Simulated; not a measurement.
ZrO2:

```
Zr O
1.0
     4.86771    0.00000    0.00000
     0.00000    4.86771    0.00000
     0.00000    0.00000    3.25880
Zr O
2 4
Direct
  0.50000 0.50000 0.50000
  0.00000 0.00000 0.00000
  0.30560 0.69440 0.00000
  0.80560 0.80560 0.50000
  0.19440 0.19440 0.50000
  0.69440 0.30560 0.00000
```

Measurements of this composition are mostly on another form, of space group No. 14.

Base run:

* Program: an electronic-structure code
* Functional: PBEsol
* Potentials or basis: built-in PAW
* Cutoff: 420 eV
* Density cutoff: 1680 eV
* k mesh: 5 × 5 × 6
* Occupations: fermi-dirac, width 0.05 eV
* Spin: no spin polarisation
* Hubbard terms: Zr d U = 6 eV

Its results: band gap on the k mesh 4.46 eV, direct; pressure 3.9 GPa; largest force 0.092 eV/Å.

**Question.** The run is repeated on the same cell with these changes: hubbard terms from Zr d U = 6 eV to Zr d U = 8 eV. What comes out?

**Answer.** Band gap on the k mesh 4.70 eV, direct; pressure 6.7 GPa; largest force 0.091 eV/Å.

Caveats: odd divisions of the mesh miss points on the zone boundary, where band edges often lie, so the gap on the mesh can be too wide; the PAW data sets come from PBE, with cores solved anew for the run's functional, which leaves a small shift of forces and pressure.

A k mesh can miss the band edges.

Not every run made on this cell is shown here.

Cost: of two timed runs behind this (inputs of 6 atoms), the shorter took 5.6 s of wall time and the longer 5.8 s, on 2 threads of Arm Neoverse V2. Launch command: `dft run input.yaml --threads 2 --pin off --max-ram 5632MiB --backend cpu --events-out ev --progress --plain --runs-dir out`. The hosts were shared with other jobs. The program was a development build.
